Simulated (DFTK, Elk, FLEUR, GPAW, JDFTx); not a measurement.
## W: energy against volume and a worked fit

```
CELL_PARAMETERS angstrom
-1.58234 1.58234 1.58234
1.58234 -1.58234 1.58234
1.58234 1.58234 -1.58234
ATOMIC_POSITIONS crystal
W 0.00000 0.00000 0.00000
```

The cell was scaled at fixed shape and fractions and run with DFTK, PseudoDojo SR PBEsol 0.4.1 standard (PBEsol), cutoff 1007 eV; PBEsol, k mesh 12 × 12 × 12 on the cell of 1 atom, fermi-dirac occupations of 0.05 eV, no spin polarisation, no spin-orbit coupling. Energies are those that the program minimises, any entropy of the smearing included. For a metal such a mesh isn't converged to the digits shown.

```csv
V (Å³/atom),energy over the lowest row (meV/atom)
14.8967,44.08
15.2137,15.10
15.5306,0.86
15.8476,0.00
16.1646,11.27
16.4815,?
16.7985,65.86
```

Problem. Fit the third-order Birch-Murnaghan form, give V0, B0 and B′, and predict the energy left open.

Solution. With y = (V0/V)^(2/3), E = E0 + (9 V0 B0/16) [(y - 1)³ B′ + (y - 1)² (6 - 4y)]. Least squares through the rows shown give V0 = 15.7094 Å³/atom, E0 = -1.19 meV, B0 = 316.9 GPa (1 eV/Å³ = 160.218 GPa) and B′ = 3.80, with a largest miss of 0.01 meV. At V = 16.4815 the form with these constants gives 33.56 meV; the run gave 33.57 meV an atom. Other set-ups at this level, from all their volumes (Å³/atom, GPa): Elk, all-electron APW+lo, large basis: V0 15.699, B0 315.4; FLEUR, all-electron, FLAPW: V0 15.701, B0 315.5; GPAW, PAW data sets generated for this functional: V0 15.683, B0 317.9; JDFTx, PseudoDojo-SR-PBEsol-0.4.1-standard with smoothed tails: V0 15.709, B0 317. Measured volume: 15.86 Å³/atom at 297.95 K (a printed reference work), so the fit lies -0.9 % from it. The runs are for a static lattice.

Wall time of the runs, where recorded: PBEsol equation of state in GPAW, 75 s on one thread of Arm Neoverse V1. The hosts were shared with other jobs.
